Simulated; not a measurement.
Input of a run:

input.yaml

```yaml
crystal:
  lattice:
    - [0.0, 2.179, 2.179]
    - [2.179, 0.0, 2.179]
    - [2.179, 2.179, 0.0]
  atoms:
    - { symbol: Si, position: [0.0, 0.0, 0.0] }
    - { symbol: C, position: [0.75, 0.75, 0.75] }
kpoints:
  mp_grid: { grid: [10, 10, 10] }
scf:
  occupations: { method: fermi_dirac, width: 0.05 }
hamiltonian:
  xc: blyp
  pseudopotentials: { kind: all_electron, lapw: { basis_error: 0.001 } }
output:
  forces: true
  stress: true
relax:
  f_tol: 0.02
  max_steps: 60
  cell: {}
```

Potentials or basis: all-electron LAPW, scalar-relativistic.

Command:

```bash
$ dft run input.yaml --threads 1 --pin off --max-ram 3072MiB --backend cpu --events-out ev --progress --plain --runs-dir out
```

(1) What does it give for the relaxed volume?

(2) Predict the relaxed cell.

Results:

(1) 10.74 Å³/atom.

(2) a = 3.120 Å, b = 3.120 Å, c = 3.120 Å, α = 60.00°, β = 60.00°, γ = 60.00°.

The BLYP cell relaxation behind this (2 atoms in its input) took 31 s of wall time on one thread of Intel Xeon at 2.5 GHz (Skylake/Cascade Lake), with a peak memory of 0.28 GiB. The host was shared with other jobs. The program was a development build.
